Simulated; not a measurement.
The system is LaSb.

```xyz
2
Lattice="0.0000 3.2450 3.2450 3.2450 0.0000 3.2450 3.2450 3.2450 0.0000" Properties=species:S:1:pos:R:3 pbc="T T T"
La    0.0000    0.0000    0.0000
Sb    3.2450    3.2450    3.2450
```

Base run:

| Property | Result |
| --- | --- |
| Program | unnamed code |
| Functional | PBEsol |
| Potentials or basis | all-electron LAPW, scalar-relativistic |
| Cutoff | 163 eV (chosen from the basis error) |
| Basis error allowed | 0.001 eV/atom |
| k mesh | 7 × 7 × 7 |
| Occupations | fermi-dirac, width 0.05 eV |
| Spin | no spin polarisation |
| Hubbard terms | La f U = 8 eV |

Its results: pressure -0.3 GPa.

After a change of settings the same cell gave: pressure -0.9 GPa. Which change was it?
A. hubbard terms from La f U = 8 eV to none
B. functional from PBEsol to LDA; hubbard terms from La f U = 8 eV to none
C. functional from PBEsol to LDA; hubbard terms from La f U = 8 eV to La f U = 4 eV

A.

Caveats: U is the effective U less J, on atomic orbitals that reach past the spheres (some runs); U without spin polarisation on a metal has little footing (some runs); the U is typed as a test and isn't derived for this compound (some runs).

Cost: 9 timed runs behind this (inputs of 2 atoms) took 3.8 to 15 s of wall time each (median 4.7 s), on 2 threads of Arm Neoverse V1 or Intel Xeon Platinum 8175M (Skylake/Cascade Lake). Among them: LDA single point, 3.8 s; PBEsol band structure (2 runs), 15 s each. This isn't a like-for-like benchmark. The hosts were shared, and the program was a development build.
